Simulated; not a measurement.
Tb2C: equation of state with PBE

Tb2C:

```xyz
3
Lattice="1.8064 1.0429 6.1837 -1.8064 1.0429 6.1837 0.0000 -2.0858 6.1837" Properties=species:S:1:pos:R:3 pbc="T T T"
Tb    0.0000    0.0000    4.8329
Tb    0.0000    0.0000   13.7181
C     0.0000    0.0000    0.0000
```

The cell comes from a database or a generator and needn't be the stable form of this composition.

```
Program             : unnamed code
Task                : equation of state
Functional          : PBE
Potentials or basis : built-in PAW
Cutoff              : 420 eV
Density cutoff      : 1680 eV
k mesh              : 9 × 9 × 9
Occupations         : fermi-dirac, width 0.05 eV
Spin                : collinear spin, ferromagnetic start
Starting moments    : [6.0, 6.0, 0.0] μB
```

* Equilibrium volume: 22.95 Å³/atom
* Bulk modulus at fixed shape and positions: 68 GPa
* Pressure derivative of the bulk modulus: 3.4

Energy against volume, from the lowest point:
```
volume (Å³/atom)  energy (meV/atom)
          21.900              10.74
          22.366               3.13
          22.832               0.00
          23.298               0.95
          23.764               5.63
          24.230              13.74
          24.696              24.96
```

All runs of the series together: 5.8 min on 2 threads of Arm Neoverse V1, with other jobs on the host.

Caveat: the cell was scaled at fixed shape and fractional positions, which overstates the stiffness of a crystal with free parameters, most of all of layers and chains; without U or exact exchange the f levels are misplaced, which can close gaps and shift moments and volumes. The state reached can hang on the start; a lower one may exist.
